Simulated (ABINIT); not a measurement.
# CrAgO2 (R-3m) in ABINIT: Hund's J by linear response with PBEsol+U

Aim: the Hund's J by linear response of CrAgO2 with PBEsol+U.

Program: ABINIT 10.8.3 (patched build). These are calculated values, not measurements. Logs are shortened: lines on timing, memory, paths and dates and some standing lists are left out, and cuts for length are marked. The log counts tension as positive stress, the text compression.

## 1. The crystal as given

It takes space group R-3m (No. 166, trigonal). Conventional cell: a = 2.985 Å, b = 2.985 Å, c = 18.510 Å, α = 90.00°, β = 90.00°, γ = 120.00°. Cr (site symmetry -3m) is surrounded by 6 O at 2.00 Å. Ag (site symmetry -3m) has 2 O at 2.07 Å as nearest neighbours. O (site symmetry 3m) has 3 Cr at 2.00 Å and 1 Ag at 2.07 Å as nearest neighbours.

## 2. Hund's J by linear response, PBEsol+U, collinear spin, ferromagnetic start

run.abi reads:

```
ndtset 3

pp_dirpath "./"
pseudos "Cr.GGA_PBE-dft.xml, Ag.GGA_PBE-dft.xml, O.GGA_PBE-dft.xml"

acell 12.1059010454 12.1059010454 12.1059010454
rprim
     0.2329786300     0.1345102748     0.9631344371
    -0.2329786300     0.1345102748     0.9631344371
     0.0000000000    -0.2690205495     0.9631344371
ntypat 3
znucl 24 47 8
natom 4
typat 1 2 3 3
xred
            1/2            1/2            1/2
            0.0            0.0            0.0
   0.8881000000   0.8881000000   0.8881000000
   0.1119000000   0.1119000000   0.1119000000

ecut 14.0
pawecutdg 28.0
pawxcdev 0
pawovlp 30

kptopt 2
ngkpt 5 5 5
nshiftk 1
shiftk 0.0 0.0 0.0

ixc -116133

nband 28
occopt 3
tsmear 0.05 eV

nsppol 2
spinat
     0.0000000000     0.0000000000     3.0000000000
     0.0000000000     0.0000000000     0.0000000000
     0.0000000000     0.0000000000     0.0000000000
     0.0000000000     0.0000000000     0.0000000000
nsym 1

usepawu 1
lpawu 2 -1 -1
upawu 4.0 0.0 0.0 eV
jpawu 0.0 0.0 0.0 eV
dmatpuopt 3

nstep 120
tolvrs 1.0e-9

prteig 0
prtebands 0
prtden 0
prtwf 0

irdwfk 1
macro_uj 4
pawujat 1
pawujv1 -0.1 eV
pawujv2 0.05 eV
pawujv3 0.1 eV
```

gs.abi reads:

```
pp_dirpath "./"
pseudos "Cr.GGA_PBE-dft.xml, Ag.GGA_PBE-dft.xml, O.GGA_PBE-dft.xml"

acell 12.1059010454 12.1059010454 12.1059010454
rprim
     0.2329786300     0.1345102748     0.9631344371
    -0.2329786300     0.1345102748     0.9631344371
     0.0000000000    -0.2690205495     0.9631344371
ntypat 3
znucl 24 47 8
natom 4
typat 1 2 3 3
xred
            1/2            1/2            1/2
            0.0            0.0            0.0
   0.8881000000   0.8881000000   0.8881000000
   0.1119000000   0.1119000000   0.1119000000

ecut 14.0
pawecutdg 28.0
pawxcdev 0
pawovlp 30

kptopt 2
ngkpt 5 5 5
nshiftk 1
shiftk 0.0 0.0 0.0

ixc -116133

nband 28
occopt 3
tsmear 0.05 eV

nsppol 2
spinat
     0.0000000000     0.0000000000     3.0000000000
     0.0000000000     0.0000000000     0.0000000000
     0.0000000000     0.0000000000     0.0000000000
     0.0000000000     0.0000000000     0.0000000000
nsym 1

usepawu 1
lpawu 2 -1 -1
upawu 4.0 0.0 0.0 eV
jpawu 0.0 0.0 0.0 eV
dmatpuopt 3

nstep 120
tolvrs 1.0e-9

prteig 0
prtebands 0
prtden 0
```

Potentials or basis: unnamed-code PAW PBE default generated set, frozen core.

Started as:

```bash
abinit gs.abi > log 2>&1
ln -s gso_WFK runi_DS1_WFK
ln -s gso_WFK runi_DS2_WFK
ln -s gso_WFK runi_DS3_WFK
abinit run.abi > log 2>&1
lruj runo_DS1_LRUJ.nc runo_DS2_LRUJ.nc runo_DS3_LRUJ.nc > lruj.log 2>&1
```

run.abo:

```text
[... set-up lines left out ...]
 ETOT  1  -267.42132063608    -2.674E+02 2.830E-08 9.032E-03 3.031E+00 3.031E+00
 ETOT  2  -267.42132928710    -8.651E-06 1.970E-09 3.752E-03 2.275E-03 3.033E+00
 ETOT  3  -267.42133936956    -1.008E-05 9.359E-07 2.929E-03 5.652E-03 3.039E+00
 ETOT  4  -267.42134004045    -6.709E-07 9.753E-07 2.346E-04 3.867E-03 3.043E+00
 ETOT  5  -267.42134154953    -1.509E-06 7.406E-08 5.817E-05 8.546E-04 3.042E+00
 ETOT  6  -267.42134174625    -1.967E-07 2.798E-09 2.810E-05 5.905E-05 3.042E+00
 ETOT  7  -267.42134183324    -8.699E-08 1.391E-09 1.899E-05 2.431E-05 3.042E+00
 ETOT  8  -267.42134195395    -1.207E-07 5.880E-09 7.790E-06 4.946E-04 3.042E+00
 ETOT  9  -267.42134201859    -6.465E-08 1.891E-09 1.825E-06 9.325E-05 3.043E+00
 ETOT 10  -267.42134203381    -1.522E-08 1.109E-09 2.638E-07 6.596E-05 3.042E+00
 ETOT 11  -267.42134203540    -1.591E-09 3.203E-10 1.576E-07 2.648E-05 3.042E+00
 ETOT 12  -267.42134203648    -1.076E-09 1.002E-10 5.805E-09 5.492E-05 3.043E+00
 ETOT 13  -267.42134203649    -1.154E-11 1.011E-11 3.216E-09 1.880E-06 3.043E+00
 ETOT 14  -267.42134203650    -1.000E-11 3.038E-12 8.712E-10 5.466E-06 3.043E+00
[... 225 lines left out ...]
-Cartesian components of stress tensor (GPa)         [Pressure= -2.2240E+00 GPa]
- sigma(1 1)=  1.27989929E+00  sigma(3 2)=  1.77715078E-06
- sigma(2 2)=  1.27990069E+00  sigma(3 1)=  2.77486440E-07
- sigma(3 3)=  4.11227032E+00  sigma(2 1)=  5.65177459E-07

================================================================================
== DATASET  2 ==================================================================

--- !DatasetInfo
iteration_state: {dtset: 2, }
dimensions: {natom: 4, nkpt: 63, mband: 28, nsppol: 2, nspinor: 1, nspden: 2, mpw: 812, }
cutoff_energies: {ecut:  14.0, pawecutdg:  28.0, }
electrons: {nelect:   4.50000000E+01, charge:   0.00000000E+00, occopt:   3.00000000E+00, tsmear:   1.83746611E-03, }
meta: {optdriver: 0, ionmov: 0, optcell: 0, iscf: 17, paral_kgb: 0, }
...

 Real(R)+Recip(G) space primitive vectors, cartesian coordinates (Bohr,Bohr^-1):
 R(1)=  2.8204162  1.6283681 11.6596102  G(1)=  0.1772788  0.1023520  0.0285887
 R(2)= -2.8204162  1.6283681 11.6596102  G(2)= -0.1772788  0.1023520  0.0285887
 R(3)=  0.0000000 -3.2567362 11.6596102  G(3)=  0.0000000 -0.2047039  0.0285887
 Unit cell volume ucvol=  3.2129285E+02 bohr^3
 Angles (23,13,12)=  2.69449997E+01  2.69449997E+01  2.69449997E+01 degrees

 Coarse grid specifications (used for wave-functions):

 getcut: wavevector=  0.0000  0.0000  0.0000  ngfft=  45  45  45
         ecut(hartree)=     14.000   => boxcut(ratio)=   2.16010

 Fine grid specifications (used for densities):

 getcut: wavevector=  0.0000  0.0000  0.0000  ngfft=  60  60  60
         ecut(hartree)=     28.000   => boxcut(ratio)=   2.08121
--------------------------------------------------------------------------------

-inwffil : will read wavefunctions from disk file runi_DS2_WFK

 ******************************************
 DFT+U Method used: FLL
 ******************************************

================================================================================

--- !BeginCycle
iteration_state: {dtset: 2, }
solver: {iscf: 17, nstep: 120, nline: 4, wfoptalg: 10, }
tolerances: {tolvrs: 1.00E-09, }
...

     iter   Etot(hartree)      deltaE(h)  residm     nres2   difmagsph maxmagsph
 ETOT  1  -267.40493952496    -2.674E+02 6.833E-09 2.183E-03 3.002E+00 3.002E+00
 ETOT  2  -267.40494171699    -2.192E-06 4.465E-10 9.533E-04 1.187E-03 3.001E+00
 ETOT  3  -267.40494433946    -2.622E-06 2.570E-07 6.832E-04 3.002E-03 2.998E+00
 ETOT  4  -267.40494446270    -1.232E-07 2.227E-07 5.933E-05 1.885E-03 2.996E+00
 ETOT  5  -267.40494484480    -3.821E-07 1.918E-08 1.496E-05 4.271E-04 2.996E+00
 ETOT  6  -267.40494489492    -5.011E-08 7.252E-10 7.261E-06 9.144E-06 2.996E+00
 ETOT  7  -267.40494491677    -2.186E-08 3.378E-10 4.866E-06 8.854E-06 2.996E+00
 ETOT  8  -267.40494494766    -3.088E-08 1.492E-09 2.019E-06 2.510E-04 2.996E+00
 ETOT  9  -267.40494496433    -1.668E-08 4.876E-10 4.959E-07 5.633E-05 2.996E+00
 ETOT 10  -267.40494496817    -3.842E-09 2.838E-10 6.522E-08 3.761E-05 2.996E+00
 ETOT 11  -267.40494496860    -4.318E-10 7.530E-11 3.543E-08 1.210E-05 2.996E+00
 ETOT 12  -267.40494496886    -2.535E-10 2.199E-11 1.369E-09 2.438E-05 2.996E+00
 ETOT 13  -267.40494496886    -4.718E-12 3.823E-12 6.089E-10 6.383E-07 2.996E+00
[... 225 lines left out ...]
-Cartesian components of stress tensor (GPa)         [Pressure= -2.4396E+00 GPa]
- sigma(1 1)=  1.57011016E+00  sigma(3 2)=  1.80887625E-06
- sigma(2 2)=  1.57011178E+00  sigma(3 1)= -3.59827816E-07
- sigma(3 3)=  4.17854429E+00  sigma(2 1)= -3.06871827E-07

================================================================================
== DATASET  3 ==================================================================

--- !DatasetInfo
iteration_state: {dtset: 3, }
dimensions: {natom: 4, nkpt: 63, mband: 28, nsppol: 2, nspinor: 1, nspden: 2, mpw: 812, }
cutoff_energies: {ecut:  14.0, pawecutdg:  28.0, }
electrons: {nelect:   4.50000000E+01, charge:   0.00000000E+00, occopt:   3.00000000E+00, tsmear:   1.83746611E-03, }
meta: {optdriver: 0, ionmov: 0, optcell: 0, iscf: 17, paral_kgb: 0, }
...

 Real(R)+Recip(G) space primitive vectors, cartesian coordinates (Bohr,Bohr^-1):
 R(1)=  2.8204162  1.6283681 11.6596102  G(1)=  0.1772788  0.1023520  0.0285887
 R(2)= -2.8204162  1.6283681 11.6596102  G(2)= -0.1772788  0.1023520  0.0285887
 R(3)=  0.0000000 -3.2567362 11.6596102  G(3)=  0.0000000 -0.2047039  0.0285887
 Unit cell volume ucvol=  3.2129285E+02 bohr^3
 Angles (23,13,12)=  2.69449997E+01  2.69449997E+01  2.69449997E+01 degrees

 Coarse grid specifications (used for wave-functions):

 getcut: wavevector=  0.0000  0.0000  0.0000  ngfft=  45  45  45
         ecut(hartree)=     14.000   => boxcut(ratio)=   2.16010

 Fine grid specifications (used for densities):

 getcut: wavevector=  0.0000  0.0000  0.0000  ngfft=  60  60  60
         ecut(hartree)=     28.000   => boxcut(ratio)=   2.08121
--------------------------------------------------------------------------------

-inwffil : will read wavefunctions from disk file runi_DS3_WFK

 ******************************************
 DFT+U Method used: FLL
 ******************************************

================================================================================

--- !BeginCycle
iteration_state: {dtset: 3, }
solver: {iscf: 17, nstep: 120, nline: 4, wfoptalg: 10, }
tolerances: {tolvrs: 1.00E-09, }
...

     iter   Etot(hartree)      deltaE(h)  residm     nres2   difmagsph maxmagsph
 ETOT  1  -267.39952251249    -2.674E+02 2.702E-08 8.630E-03 2.992E+00 2.992E+00
 ETOT  2  -267.39953132012    -8.808E-06 1.724E-09 3.835E-03 2.407E-03 2.990E+00
 ETOT  3  -267.39954194884    -1.063E-05 1.056E-06 2.655E-03 6.139E-03 2.983E+00
 ETOT  4  -267.39954237637    -4.275E-07 8.559E-07 2.383E-04 3.716E-03 2.980E+00
 ETOT  5  -267.39954391224    -1.536E-06 7.796E-08 6.063E-05 8.599E-04 2.981E+00
 ETOT  6  -267.39954411314    -2.009E-07 2.553E-09 2.943E-05 3.687E-05 2.981E+00
 ETOT  7  -267.39954420045    -8.731E-08 1.370E-09 1.962E-05 2.537E-05 2.981E+00
 ETOT  8  -267.39954432484    -1.244E-07 5.988E-09 8.188E-06 5.038E-04 2.980E+00
 ETOT  9  -267.39954439193    -6.709E-08 1.929E-09 2.102E-06 1.180E-04 2.980E+00
 ETOT 10  -267.39954440769    -1.576E-08 1.166E-09 2.609E-07 7.689E-05 2.980E+00
 ETOT 11  -267.39954440947    -1.775E-09 2.898E-10 1.368E-07 2.351E-05 2.980E+00
 ETOT 12  -267.39954441046    -9.917E-10 8.565E-11 5.359E-09 4.693E-05 2.980E+00
 ETOT 13  -267.39954441047    -1.103E-11 1.796E-11 2.293E-09 1.796E-06 2.980E+00
 ETOT 14  -267.39954441048    -5.627E-12 2.590E-12 3.783E-10 3.162E-06 2.980E+00
[... 220 lines left out ...]
 Cartesian components of stress tensor (hartree/bohr^3)
  sigma(1 1)=  5.65495677E-05  sigma(3 2)=  7.05811012E-11
  sigma(2 2)=  5.65496068E-05  sigma(3 1)=  2.48972437E-11
  sigma(3 3)=  1.42671190E-04  sigma(2 1)=  2.49198791E-11

-Cartesian components of stress tensor (GPa)         [Pressure= -2.5083E+00 GPa]
- sigma(1 1)=  1.66374572E+00  sigma(3 2)=  2.07656769E-06
- sigma(2 2)=  1.66374687E+00  sigma(3 1)=  7.32502201E-07
- sigma(3 3)=  4.19753133E+00  sigma(2 1)=  7.33168156E-07

== END DATASET(S) ==============================================================
================================================================================

 -outvars: echo values of variables after computation  --------
            acell      1.2105901045E+01  1.2105901045E+01  1.2105901045E+01 Bohr
           etotal1    -2.6742134204E+02
           etotal2    -2.6740494497E+02
           etotal3    -2.6739954441E+02
            fcart1    -6.7554908332E-07 -5.8250652042E-09 -8.4710848666E-09
                      -1.4517688646E-08 -1.1540079212E-08 -1.0796066779E-09
                       3.4497382129E-07  1.2760338359E-09 -2.8739355413E-03
                       3.4509295067E-07  1.6089110581E-08  2.8739450920E-03
            fcart2    -6.6910106573E-07 -8.7857945075E-09 -8.7122025298E-09
                      -1.5378070921E-08  1.8559436355E-10 -4.5504954386E-09
                       3.4232338113E-07 -2.4335768972E-09 -3.4393768516E-03
                       3.4215575553E-07  1.1033777041E-08  3.4393901143E-03
            fcart3    -6.6730371491E-07 -7.4329989441E-09 -1.0367876856E-08
                      -1.5540128070E-08 -7.8521808970E-09 -1.4822466267E-10
                       3.4088491605E-07 -3.7519966545E-12 -3.6145075913E-03
                       3.4195892692E-07  1.5288931838E-08  3.6145181074E-03
            rprim      2.3297863000E-01  1.3451027480E-01  9.6313443710E-01
                      -2.3297863000E-01  1.3451027480E-01  9.6313443710E-01
                       0.0000000000E+00 -2.6902054950E-01  9.6313443710E-01
           strten1     4.3502892516E-05  4.3502940293E-05  1.3977322727E-04
                       6.0404127407E-11  9.4315724031E-12  1.9209991389E-11
           strten2     5.3366959528E-05  5.3367014528E-05  1.4202583350E-04
                       6.1482454053E-11 -1.2230298885E-11 -1.0430361390E-11
           strten3     5.6549567694E-05  5.6549606849E-05  1.4267119005E-04
                       7.0581101181E-11  2.4897243745E-11  2.4919879104E-11
           xangst      0.0000000000E+00  3.2030839762E-10  9.2549999937E+00
                       0.0000000000E+00  0.0000000000E+00  0.0000000000E+00
                       6.3611368784E-17  5.6893176500E-10  1.6438730989E+01
                      -2.5573494744E-17  7.1685024789E-11  2.0712689986E+00
             xred      5.0000000000E-01  5.0000000000E-01  5.0000000000E-01
                       0.0000000000E+00  0.0000000000E+00  0.0000000000E+00
                       8.8810000000E-01  8.8810000000E-01  8.8810000000E-01
                       1.1190000000E-01  1.1190000000E-01  1.1190000000E-01
 Calculation completed.
```

Run time: 38 min. Hardware: 1 thread of Arm Neoverse V2, shared host; peak memory 0.56 GiB.

Results:

* Free energy: -7276.6071 eV
* Largest force: 0.168 eV/Å
* Band gap on the k mesh: 1.71 eV, indirect (least direct gap 2.56 eV)
* Net moment: 3.00 μB per cell
* Site moments: Cr +3.01; Ag +0.02; O -0.03 μB
* Hund's J from linear response: 1.41 eV

Forces in eV/Å, atoms in the order of the input:
```
Cr   0.000  0.000  0.000
Ag   0.000  0.000  0.000
O    0.000  0.000 -0.168
O    0.000  0.000  0.168
```

Eigenvalues of the final occupation matrices:
```tsv
site	spin	trace	eigenvalues
atom 1	1	3.49	0.31 0.31 0.95 0.95 0.95
atom 1	2	0.52	0.04 0.05 0.05 0.20 0.20
```

Caveat: the k mesh is coarse (spacing up to 0.49 Å⁻¹), so the values aren't converged; the shifted atom has its images in every cell, so this scalar value isn't converged in cell size and belongs to these projectors alone; the cutoff is too short for stress, so the log's stress isn't used; the PAW data sets were made with another functional, which shifts forces and pressure a little; an odd mesh through Γ misses points on the zone boundary, where band edges often lie; a cell with one magnetic atom can't hold antiferromagnetic order, which such compounds often take; the atomic spheres overlap.
